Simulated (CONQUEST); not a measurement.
# TiSe2 under changes of volume

One of the cells (21.671 Å³/atom); the others are scaled copies at fixed shape and fractional positions:

```
Se Ti
1.0
     3.53600    0.00000    0.00000
     0.00000    6.00400    0.00000
     0.00000    0.00000    6.12453
Se Ti
4 2
Direct
  0.00000 0.74480 0.33333
  0.50000 0.74480 0.83333
  0.00000 0.25520 0.66667
  0.50000 0.25520 0.16667
  0.00000 0.00000 0.00000
  0.50000 0.00000 0.50000
```

| Quantity | Value |
| --- | --- |
| Program | CONQUEST 1.3 |
| Functional | PBEsol |
| Potentials or basis | PseudoDojo NC PBEsol, DZP, grid of 40 × 64 × 64 points |
| k mesh | 8 × 5 × 5 |
| Occupations | fermi-dirac, width 0.05 eV |
| Spin | no spin polarisation |

```csv
volume (Å³/atom),energy over the lowest point (meV/atom),pressure (GPa),largest force (eV/Å)
20.371,14.26,4.9,0.801
20.804,4.30,2.6,0.559
21.237,0.00,0.6,0.339
21.671,0.88,-1.2,0.126
22.104,6.47,-2.9,0.076
22.538,?,?,?
22.971,29.58,-5.6,0.437
```

Task: What does the run at 22.538 Å³/atom give?

Result: Energy over the lowest point 16.20 meV/atom; pressure -4.3 GPa; largest force 0.257 eV/Å.

Worked out: A Birch-Murnaghan fit of order 3 (a polynomial in V^(-2/3)) to the other rows has its minimum at 21.37 Å³/atom with B0 = V·E''(V) = 91 GPa and B' = 4.3 at fixed shape and positions, which overstates the stiffness. It gives 16.15 meV/atom at 22.538 Å³/atom, against the run's 16.20, and -dE/dV = -4.3 GPa, against -4.3.

Energies are extrapolated to zero smearing.

Caveats: this functional lacks dispersion, which binds the layers, so the pressure and a relaxed spacing across them are unreliable; the basis of atomic orbitals isn't converged, which shifts pressures, moduli and gaps.

Cost: 7 timed runs behind this (PBEsol equation of state) needed 2.9 to 3.2 min of wall time each (median 3.1 min), on one thread of Intel Xeon Platinum 8259CL (Skylake/Cascade Lake). Launch command: `OMP_NUM_THREADS=1 Conquest`. The hosts were shared with other jobs.
